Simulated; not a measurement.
How much do the gradients of AlTeCl7 depend on the method?

Cell: an entry of the Crystallography Open Database (COD), its atoms then relaxed with PBE in this cell.

```xyz
36
Lattice="6.6000 0.0000 0.0000 0.0000 12.6750 0.0000 -3.6788 0.0000 13.0701" Properties=species:S:1:pos:R:3 pbc="T T T"
Al    3.4636    5.7892    2.8959
Al    1.2970   12.1267    3.6392
Al   -0.5424    6.8858   10.1743
Al    1.6242    0.5483    9.4309
Te    0.2696    3.2080    1.3969
Te    4.4910    9.5455    5.1381
Te    2.6516    9.4670   11.6732
Te   -1.5698    3.1295    7.9320
Cl    1.4273    1.6204    3.7594
Cl    3.3333    7.9579    2.7757
Cl    1.4939   11.0546    9.3108
Cl   -0.4121    4.7171   10.2944
Cl    5.5926    5.3240    3.0314
Cl   -0.8320   11.6615    3.5037
Cl   -2.6714    7.3510   10.0388
Cl    3.7532    1.0135    9.5664
Cl    1.3778    1.6274    0.0814
Cl    3.3828    7.9649    6.4536
Cl    1.5434   11.0476   12.9887
Cl   -0.4616    4.7101    6.6165
Cl    2.3827    4.9940    4.5301
Cl    2.3779   11.3315    2.0050
Cl    0.5385    7.6810    8.5401
Cl    0.5433    1.3435   11.0652
Cl    2.4249    4.4123   12.6159
Cl   -1.3431   10.7498    6.9893
Cl    0.4963    8.2627    0.4543
Cl    4.2643    1.9252    6.0808
Cl    4.9096    1.9517    1.6697
Cl   -0.1490    8.2892    4.8654
Cl   -1.9884   10.7233   11.4005
Cl    3.0702    4.3858    8.2047
Cl    2.6731    4.9838    1.0329
Cl    2.0875   11.3213    5.5022
Cl    0.2481    7.6912   12.0373
Cl    0.8337    1.3537    7.5679
```

Atoms are numbered from 1 in the order listed; like atoms form one site, named after its first atom.

First run. Computed with an electronic-structure code: DFT, PBE, plane waves and PAW, scalar-relativistic, 420 eV cutoff, Γ-centred 5×3×3 k-points, Fermi–Dirac smearing 0.02 eV.

```json
{"site": "Al", "atom": "1", "V_zz (10²¹ V/m²)": "-1.34", "η": "0.21"}
{"site": "Te", "atom": "5", "V_zz (10²¹ V/m²)": "-25.9", "η": "0.03"}
{"site": "Cl9", "atom": "9", "V_zz (10²¹ V/m²)": "12.10", "η": "0.60"}
{"site": "Cl13", "atom": "13", "V_zz (10²¹ V/m²)": "12.76", "η": "0.59"}
{"site": "Cl17", "atom": "17", "V_zz (10²¹ V/m²)": "29.0", "η": "0.04"}
{"site": "Cl21", "atom": "21", "V_zz (10²¹ V/m²)": "13.37", "η": "0.05"}
{"site": "Cl25", "atom": "25", "V_zz (10²¹ V/m²)": "30.2", "η": "0.02"}
{"site": "Cl29", "atom": "29", "V_zz (10²¹ V/m²)": "28.9", "η": "0.02"}
{"site": "Cl33", "atom": "33", "V_zz (10²¹ V/m²)": "11.78", "η": "0.63"}
```

Second run. The same atoms and settings, except that the functional is r2SCAN and the cutoff is 500 eV.

(1) What does the second run give?

## Answers

(1) 

```csv
site,atom,V_zz,η,change of V_zz
Al,1,-1.32,0.21,+0.02
Te,5,-28.5,0.03,-2.61
Cl9,9,11.42,0.58,-0.68
Cl13,13,12.08,0.57,-0.68
Cl17,17,29.1,0.05,+0.12
Cl21,21,12.56,0.05,-0.81
Cl25,25,30.3,0.02,+0.17
Cl29,29,29.1,0.03,+0.15
Cl33,33,11.20,0.60,-0.58
```

The largest change of V_zz is on Te, from -25.9 to -28.5. In per cent, |V_zz| changes by -1 on Al, +10 on Te, -6 to +1 on Cl (all sites that start above 0.5).

Without spin–orbit coupling the gradients at and beside Te can be off by some per cent, at some sites by more.
For the second run: The largest force is 0.4 eV/Å, so the atoms aren't at the calculated equilibrium and relaxing them would move these values. With these PAW files V_zz is typically within 2 to 3 % of all-electron values, but misses above 10 % occur on Al.

Cost: of two timed runs behind this (inputs of 36 atoms), the shorter took 3.2 min of wall time and the longer 12 min, on 4 threads of Arm Neoverse V1. Launch command: `dft run input.yaml --threads 4 --pin off --max-ram 8192MiB --backend cpu --events-out ev --progress --plain --runs-dir out`. The hosts were shared, so the times are rough. The program was a development build.
